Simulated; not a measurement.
# Defect calculation, host BeS

These are results of DFT PBE, scalar-relativistic, plane waves, PAW, not measurements. Run with 420 eV cutoff, 2×2×2 k-mesh, shifted by half a step, Gaussian smearing of 0.01 eV, collinear spin in charge +1, -1 alone.

Host crystal, relaxed:

```xyz
2
Lattice="0.0000 2.4381 2.4381 2.4381 0.0000 2.4381 2.4381 2.4381 0.0000" Properties=species:S:1:pos:R:3 pbc="T T T"
Be    0.0000    0.0000    0.0000
S     3.6571    3.6571    3.6571
```

Supercell of 32 atoms, rows in host cell vectors: 1 1 1; 1 1 -3; -3 1 1. Atoms relax at the host's cell, keeping the symmetry that the supercell leaves at the site. The cell is small, so energies carry finite-size errors of tenths of an eV. The host's Kohn–Sham gap is 3.15 eV. Atoms are taken from and returned to the elements' standard states. Charged cells are corrected for image charges with the computed static dielectric tensor (mean 7.3) and aligned with the host's potential at far atoms (alignment terms reach 0.44 eV; the program doubts the alignment in some charges, where it is up to 0.44 eV). No band-filling term is added, and the Fermi level counts from the host's valence band top.

The defect is a foreign atom on a S site at (0.750, 0.750, 0.750) of the host cell.

```json
{"charge": "+1", "E_f at the valence band top (eV)": "-1.07", "over the neutral state (eV)": "0.58", "moment (μB)": "1.00", "largest move (Å)": "0.34", "atoms near the site": "4 Be at 1.78 Å"}
{"charge": "0", "E_f at the valence band top (eV)": "-1.65", "over the neutral state (eV)": "0.00", "moment (μB)": "0.00", "largest move (Å)": "0.32", "atoms near the site": "4 Be at 1.79 Å"}
{"charge": "-1", "E_f at the valence band top (eV)": "2.08", "over the neutral state (eV)": "3.73", "moment (μB)": "0.50", "largest move (Å)": "0.32", "atoms near the site": "4 Be at 1.79 Å"}
```

Among the charges computed the stable one is 0 at the valence band top and stays so across the gap. In charge +1, -1 the extra carrier would gain by moving to a band edge of the host, so it isn't bound in the gap. In charge +1, -1 the cell has partly filled bands: a level of the defect may be part filled, the carrier may sit in the host's bands, or levels may cross between the k points, so transitions that involve it are doubtful. Fractional moments come from partly filled bands of the small cell.

Q: Which element is it? Judge by the nearest distance in charge 0 and covalent radii.
A. Ni
B. O
C. Mo
D. Pt
E. I

A: B. The nearest neighbour is Be at 1.79 Å, and the summed covalent radii with Be are 2.35 Å for I, 2.50 Å for Mo, 2.20 Å for Ni, 1.62 Å for O, 2.32 Å for Pt, so O fits best. Bonds can miss such sums by a tenth of an ångström or more.

Time and hardware: 7 of the runs behind this (inputs of 2 to 32 atoms) took 4 to 39 s of wall time each (median 23 s), on 1 to 10 threads of Arm Neoverse V1 or Intel Xeon Platinum 8259CL (Skylake/Cascade Lake), where recorded. Among them: PBE single point, 4.5 s on 4 threads; PBE relaxation (3 runs), 21 to 32 s each on 4 threads. The times give a sense of scale, and aren't a controlled comparison. Some machines were shared, and the program was a development build.
